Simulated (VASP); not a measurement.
Runs of VASP 6.6.1 on Al2Os. Symmetry: I4/mmm, No. 139, tetragonal system. Conventional cell: a = 3.155 Å, b = 3.155 Å, c = 8.303 Å, α = 90.00°, β = 90.00°, γ = 90.00°. Os (site symmetry 4/mmm) is surrounded by 10 Al at 2.60 to 2.81 Å. Around Al (site symmetry 4mm) lie 5 Os at 2.60 to 2.81 Å and 5 Al at 2.67 to 2.68 Å. The cell comes from a database or a generator and needn't be the stable form of this composition.

```csv
task,level,potentials or basis,spin,cell,k mesh,cutoff (eV),smearing,gap on the mesh (eV),pressure (GPa),largest force (eV/Å)
single point,RPBE,"VASP PAW PBE potentials, release 54 (Os, Al)",off,as given,12 × 12 × 12,520,gaussian 0.1 eV,0.37,(b),(c)
band structure,PBE,"VASP PAW PBE potentials, release 64 (Os, Al)","SOC, no magnetisation",as given,9 × 9 × 9,520,methfessel-paxton 0.1 eV,-,4.6,0.12
electron localisation function,PBE+D3,"VASP PAW PBE potentials, release 64 (Os_sv_GW, Al_GW)",off,as given,12 × 12 × 12,600,fermi-dirac 0.1 eV,0.37,(a),0.11
band structure,TPSS+D2,"VASP PAW PBE potentials, release 64 (Os, Al)",off,volume scaled by 0.96,12 × 12 × 12,520,gaussian 0.05 eV,0.37,-2.9,0.35
```

Fill in the values left out.

(a) -0.8; (b) 7.3; (c) 0.14.

Caveats: spin-orbit coupling is left out, which moves the levels of the heavy elements (some runs); the PAW data sets were made with another functional, which shifts forces and pressure a little (some runs).

A k mesh can miss the band edges, and rows without SOC leave out spin-orbit coupling on Os.

The runs don't all hold the same shells in valence.

Timing: 4 timed runs behind this (inputs of 3 atoms) took 42 s to 5.7 min of wall time each, on one MPI rank of Intel Xeon 6975P-C (Granite Rapids). Of these: RPBE single point, 42 s; PBE band structure with spin-orbit coupling, 5.4 min; TPSS+D2 band structure, 5.7 min. Launch command of the longest: `mpirun -np 1 vasp_std > vasp.out`. This isn't a like-for-like benchmark. The hosts were shared, so the times are rough.
